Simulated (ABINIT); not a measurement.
TaRu, 2 atoms in the cell. The structure is tetragonal, space group P4/mmm (No. 123). Conventional cell: a = 3.053 Å, b = 3.053 Å, c = 3.389 Å, α = 90.00°, β = 90.00°, γ = 90.00°. Ta (site symmetry 4/mmm) has 8 Ru at 2.74 Å and 4 Ta at 3.05 Å as nearest neighbours. Around Ru (site symmetry 4/mmm) lie 8 Ta at 2.74 Å and 4 Ru at 3.05 Å. 

| Item | Value |
| --- | --- |
| Program | ABINIT 10.8.3 (patched build) |
| Task | relaxation of cell and atoms |
| Functional | PBE |
| Potentials or basis | JTH PAW PBE v2.0 |
| Cutoff | 517 eV |
| k mesh | 7 × 7 × 6 |
| Occupations | fermi-dirac, width 0.05 eV |
| Spin | no spin polarisation |
| Cutoff smearing ecutsm (Ha) | 0.5 |
| Optimiser | BFGS |
| Force threshold (eV/Å) | 0.02 |
| Fine-grid cutoff | 1034.03 eV |

Potentials or basis: JTH PAW PBE v2.0.

The run is started by

```bash
$ python run.py
```

Hardware: 1 thread of Arm Neoverse V1, on a shared host.

Question: Estimate the wall time of this run.

Answer: Run time: 2.9 min on 1 thread of Arm Neoverse V1, on a shared host, peak memory 0.11 GiB. Counts: mpi ranks 1, k points 40, bands 19, plane waves 862, ion steps 6.
